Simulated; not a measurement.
Before relaxation, 1 CO2 a cell, donor, over a hollow N-Ga site (GaN, P6_3mc (No. 186), (0 0 1) face):

```
CELL_PARAMETERS angstrom
6.39313 0.00000 0.00000
-3.19656 5.53661 0.00000
0.00000 0.00000 28.93048
ATOMIC_POSITIONS crystal
N 0.16667 0.33333 0.27652
N 0.16667 0.83333 0.27652
N 0.66667 0.33333 0.27652
N 0.66667 0.83333 0.27652
Ga 0.33333 0.16667 0.29874
Ga 0.33333 0.66667 0.29874
Ga 0.83333 0.16667 0.29874
Ga 0.83333 0.66667 0.29874
N 0.33333 0.16667 0.36654
N 0.33333 0.66667 0.36654
N 0.83333 0.16667 0.36654
N 0.83333 0.66667 0.36654
Ga 0.16667 0.33333 0.38876
Ga 0.16667 0.83333 0.38876
Ga 0.66667 0.33333 0.38876
Ga 0.66667 0.83333 0.38876
N 0.16667 0.33333 0.45889
N 0.16667 0.83333 0.45889
N 0.66667 0.33333 0.45889
N 0.66667 0.83333 0.45889
Ga 0.33333 0.16667 0.47823
Ga 0.33333 0.66667 0.47823
Ga 0.83333 0.16667 0.47823
Ga 0.83333 0.66667 0.47823
N 0.33333 0.16667 0.54954
N 0.33333 0.66667 0.54954
N 0.83333 0.16667 0.54954
N 0.83333 0.66667 0.54954
Ga 0.16667 0.33333 0.56967
Ga 0.16667 0.83333 0.56967
Ga 0.66667 0.33333 0.56967
Ga 0.66667 0.83333 0.56967
O 0.00000 0.00000 0.71640
C 0.00000 0.00000 0.67362
O 0.00000 0.00000 0.63085
```

These are results of DFT PBE+D3(BJ), scalar-relativistic, plane waves, PAW, not measurements. Settings: cutoff 420 eV, Γ-centred mesh 3×3×1 on the computed 35-atom cell, Gaussian smearing of 0.05 eV; no spin polarisation. A dipole correction removes the field between periodic images along c.

Atoms 1, 2, 3, 4, 5, 6, 7, 8, 9, 10, 11, 12, 13, 14, 15, 16 (counted from 1) are held. The cell is fixed. Force threshold 0.04 eV/Å.

```tsv
step	E − E_final (eV)	largest force (eV/Å)
1	1.468	5.895
2	0.896	1.922
3	0.692	1.267
4	0.393	1.544
5	0.109	0.832
6	0.061	1.197
7	0.004	0.333
8	0.011	0.985
9	0.002	0.100
10	0.000	0.048
11	0.000	0.006
```

Question: What is the final structure?

Answer:
```xyz
35
Lattice="6.3931 0.0000 0.0000 -3.1966 5.5366 0.0000 0.0000 0.0000 28.9305" Properties=species:S:1:pos:R:3 pbc="T T T"
N     0.0000    1.8455    8.0000
N    -1.5983    4.6138    8.0000
N     3.1966    1.8455    8.0000
N     1.5983    4.6138    8.0000
Ga    1.5983    0.9228    8.6426
Ga    0.0000    3.6911    8.6426
Ga    4.7948    0.9228    8.6426
Ga    3.1966    3.6911    8.6426
N     1.5983    0.9228   10.6043
N     0.0000    3.6911   10.6043
N     4.7948    0.9228   10.6043
N     3.1966    3.6911   10.6043
Ga    0.0000    1.8455   11.2469
Ga   -1.5983    4.6138   11.2469
Ga    3.1966    1.8455   11.2469
Ga    1.5983    4.6138   11.2469
N     0.0000    1.8364   13.3255
N    -1.6062    4.6184   13.3255
N     3.1966    1.8455   13.2538
N     1.6062    4.6184   13.3255
Ga    1.6323    0.9424   13.8709
Ga    0.0000    3.6911   13.7539
Ga    4.7608    0.9424   13.8709
Ga    3.1966    3.6518   13.8709
N     1.6460    0.9503   15.9215
N     0.0000    3.6911   16.0106
N     4.7471    0.9503   15.9215
N     3.1966    3.6360   15.9215
Ga    0.0000    1.8070   16.1852
Ga   -1.6317    4.6331   16.1852
Ga    3.1966    1.8455   17.1267
Ga    1.6317    4.6331   16.1852
O     0.0000    0.0000   21.1352
C     0.0000    0.0000   19.9693
O     0.0000    0.0000   18.7952
```

The end is the local minimum or symmetric point that this start leads to.

Cost: 1 run of about 23 core-minutes, on Arm Neoverse V2 (shared hosts).